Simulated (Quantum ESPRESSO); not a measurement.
Wanted: the native input for a Quantum ESPRESSO 7.5 run.

```yaml
Task: single point
Functional: PBE
Potentials_or_basis: SSSP 1.3 efficiency PBE
Cutoff: 816 eV
Density_cutoff: 6531 eV
k_mesh: 9 × 9 × 7
Occupations: fermi-dirac, width 0.05 eV
Spin: no spin polarisation
Mixing_beta: 0.5
Most_SCF_iterations: 120
SCF_threshold: 6e-10 Ry
```

CdO2:

```xyz
3
Lattice="3.4762 0.0000 0.0000 -1.7381 3.0105 0.0000 0.0000 0.0000 4.1481" Properties=species:S:1:pos:R:3 pbc="T T T"
Cd    0.0000    0.0000    0.0000
O     0.0000    2.0070    1.0130
O     1.7381    1.0035    3.1350
```

The cell comes from a database or a generator and needn't be the stable form of this composition.

One way to write it, as run:

pw.in

```
&CONTROL
  calculation = 'scf'
  prefix = 'pwscf'
  outdir = './tmp'
  pseudo_dir = './pseudo'
  tprnfor = .true.
  tstress = .true.
  disk_io = 'low'
/
&SYSTEM
  ibrav = 0
  nat = 3
  ntyp = 2
  ecutwfc = 60
  ecutrho = 480
  nbnd = 19
  occupations = 'smearing'
  smearing = 'fd'
  degauss = 0.00367493
/
&ELECTRONS
  conv_thr = 6d-10
  electron_maxstep = 120
  mixing_beta = 0.5
/
ATOMIC_SPECIES
Cd   112.4140 Cd.pbe-dn-rrkjus_psl.0.3.1.UPF
O     15.9990 O.pbe-n-kjpaw_psl.0.1.UPF
CELL_PARAMETERS angstrom
   3.4762295762    0.0000000000    0.0000000000
  -1.7381147881    3.0105031223    0.0000000000
   0.0000000000    0.0000000000    4.1480760000
ATOMIC_POSITIONS crystal
Cd     0.0000000000    0.0000000000    0.0000000000
O      0.3333333333    0.6666666667    0.2442190000
O      0.6666666667    0.3333333333    0.7557810000
K_POINTS automatic
9 9 7 0 0 0
```

pp_density.in

```
&INPUTPP
  prefix = 'pwscf'
  outdir = './tmp'
  filplot = 'density.dat'
  plot_num = 0
/
&PLOT
  nfile = 1
  filepp(1) = 'density.dat'
  iflag = 3
  output_format = 6
  fileout = 'density.cube'
/
```

pp_potential.in

```
&INPUTPP
  prefix = 'pwscf'
  outdir = './tmp'
  filplot = 'potential.dat'
  plot_num = 11
/
&PLOT
  nfile = 1
  filepp(1) = 'potential.dat'
  iflag = 3
  output_format = 6
  fileout = 'potential.cube'
/
```

Potentials or basis: SSSP 1.3 efficiency PBE.

Command:

```console
$ OMP_NUM_THREADS=1 pw.x -in pw.in > pw.out
$ OMP_NUM_THREADS=1 pp.x -in pp_density.in > pp_density.out
$ OMP_NUM_THREADS=1 pp.x -in pp_potential.in > pp_potential.out
```

Results of the run:

```json
{"Pressure": "-5.3 GPa", "Largest force": "0.064 eV/Å", "Band gap on the k mesh": "none (metal or under the smearing width)"}
```

It took 48 s on 1 thread of Arm Neoverse V2, with other jobs on the host, peak memory 0.27 GiB.
